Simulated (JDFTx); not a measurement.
SiTe2:

```
Te Si
1.0
     3.80047    0.00000    0.00000
    -1.90024    3.29130    0.00000
     0.00000    0.00000    7.07909
Te Si
2 1
Direct
  0.66667 0.33333 0.22659
  0.33333 0.66667 0.77341
  0.00000 0.00000 0.00000
```

The cell comes from a database or a generator and needn't be the stable form of this composition.

| Quantity | Value |
| --- | --- |
| Program | JDFTx 1.7.0 (patched build) |
| Task | single point |
| Functional | PBEsol |
| Potentials or basis | PseudoDojo-SR-PBEsol-0.4.1-standard with smoothed tails |
| Cutoff | 1088 eV |
| Density cutoff | 8708 eV |
| k mesh | 8 × 8 × 4 |
| Occupations | fermi-dirac, width 0.05 eV |
| Spin | no spin polarisation |

On this cell: pressure -1.4 GPa; largest force 0.105 eV/Å; band gap on the k mesh none (metal or under the smearing width).

The same run follows on a disturbed copy (atoms moved at random, drawn with an rms of 0.05 Å):

```
CELL_PARAMETERS angstrom
3.80047 0.00000 0.00000
-1.90024 3.29130 0.00000
0.00000 0.00000 7.07909
ATOMIC_POSITIONS crystal
Te 0.68567 0.34460 0.22954
Te 0.31737 0.66014 0.77235
Si 0.00317 0.00467 0.99955
```

Q: What changes?

A: The energy (extrapolated to zero smearing) moves by +3.5 meV/atom; pressure -1.7 GPa; largest force 0.202 eV/Å; band gap on the k mesh none (metal or under the smearing width).

Forces on the atoms (eV/Å):
```
Te  -0.153 -0.077 -0.068
Te   0.165  0.114 -0.020
Si  -0.012 -0.037  0.088
```

Stress tensor (GPa, compression positive):
```
-2.45 -0.39 -0.87
-0.39 -1.99 -0.52
-0.87 -0.52 -0.80
```

Caveats: this functional lacks dispersion, which binds the layers, so the pressure and a relaxed spacing across them are unreliable (some runs).

Time and hardware: of two timed runs behind this (PBEsol single point; inputs of 3 atoms), the shorter took 4 min of wall time and the longer 14 min, on one thread of AMD EPYC 7R43 (Zen 3). Launch command: `jdftx -c 1 -i SiTe2.in -o SiTe2.out`. The hosts were shared with other jobs, which can slow a run.
